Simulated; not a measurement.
This input for EuCd2Sb2 was spoiled on purpose:

```yaml
crystal:
  lattice:
    - [4.74300980563, 0.0, 0.0]
    - [-2.371504902815, 4.107566982074, 0.0]
    - [0.0, 0.0, 7.6833557688]
  atoms:
    - { symbol: Cd, position: [0.6666666666667, 0.3333333333333, 0.3655022106] }
    - { symbol: Cd, position: [0.3333333333333, 0.6666666666667, 0.6344977894] }
    - { symbol: Eu, position: [0.0, 0.0, 0.0], spin: 7.0 }
    - { symbol: Sb, position: [0.6666666666667, 0.3333333333333, 0.7542412626] }
    - { symbol: Sb, position: [0.3333333333333, 0.6666666666667, 0.2457587374] }
basis:
  ecutwfc: 500
  ecutrho_ratio: 4
kpoints:
  mp_grid: { grid: [8, 8, 4] }
hamiltonian:
  xc: r2scan
scf:
  max_iter: 50
output:
  forces: true
  stress: true
magnetization:
  spin_polarized: true
```

Launched as:
```sh
dft run input.yaml --threads 4 --pin off --max-ram 7168MiB --backend cpu --events-out ev --progress --plain --runs-dir out
```

What is wrong with it?

No occupation method. Against the sound input: scf.occupations: {"method": "gaussian", "width": 0.05} → null (the cap on iterations is only a precaution).

What the program printed:

```
Error: YAML parse error: `scf.occupations.method` is required: fixed only where the cell keeps a band gap throughout the run, explicit beside scf.occupations.values (under evaluate: without them), else a smearing such as fermi_dirac (scf.occupations.width is optional; its entry in the input reference gives the default)
```

The input was refused before any iteration. Run time: 0.02 s on 4 threads of Arm Neoverse V2, with other jobs on the host, peak memory 0.022 GiB. The run before the change (r²SCAN, 500 eV, 8×8×4 mesh) gave:

| run | P (GPa) | gap on the mesh (eV) | cell moment (μB) | largest force component (eV/Å) |
| --- | --- | --- | --- | --- |
| sound | 0.0 | metal | 6.98 | 0.002 |

The two runs also differ in their start: the sound one had the moments 0.00, 0.00, 7.61, 0.00, 0.00 μB typed, and went on from the state of an earlier run.

The chain of runs began from a structure of the Materials Project database, expanded in volume; all values here are this work's own. Such entries can be computed or ordered models and not known phases.

Of that run: Semilocal functionals without a Hubbard U often give a metal, as here, for f-electron compounds that are insulators. The run wasn't fully tested for a lower electronic state. Only parallel moments were tried, so the real magnetic order may be another.
